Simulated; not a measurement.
## Cu3Pd: pressure against volume

Cu3Pd, Pm-3m, a = 3.719 Å. The structure is a COD entry; whether it is the stable form wasn't checked. The program: PBE, PAW, 420 eV, Γ-centred 12×12×12 mesh on 4 atoms, Gaussian smearing 0.10 eV; no spin polarisation. Symmetry fixes shape and atoms, so the cell is only scaled; pressure is positive in compression.

| V (Å³/atom) | P (GPa) |
| --- | --- |
| 11.321 | 26.42 |
| 11.707 | 17.90 |
| 12.093 | ? |
| 12.479 | 4.91 |
| 12.864 | 0.02 |
| 13.250 | -4.03 |
| 13.636 | -7.39 |
| 14.151 | -11.00 |

Task: Take V0 = 12.864 Å³/atom, count pressures from its P0 = 0.02 GPa, fit the third-order Birch–Murnaghan form to the other rows, and predict the missing pressure.

Result: With the Eulerian strain f = ½[(V0/V)^(2/3) − 1] and y = (P − P0)/[3f(1 + 2f)^(5/2)], the form is the line y = B0 + 1.5 B0 (B0′ − 4) f. Rows (f, y): 0.04446, 160.0; 0.03242, 157.1; 0.01023, 151.5; -0.00976, 145.3; -0.01905, 142.9; -0.03080, 139.8. Means f = 0.004583, y = 149.43; Σ(Δf)² = 0.004413, ΣΔfΔy = 1.201; the slope is their ratio. y = 148.2 + 272.1 f GPa, so B0 = 148.2 GPa and B0′ = 4 + 2 × (272.1)/(3 × 148.2) = 5.22. At V = 12.093, f = 0.02103, y = 153.92 and P = 10.78 GPa. The run gave 10.81 GPa, so the fit is 0.03 GPa too low, within twice the rms miss on the fitted rows (0.02 GPa).

Cost: 8 runs of about 1.6 core-minutes in all, on Arm Neoverse V2 (shared hosts).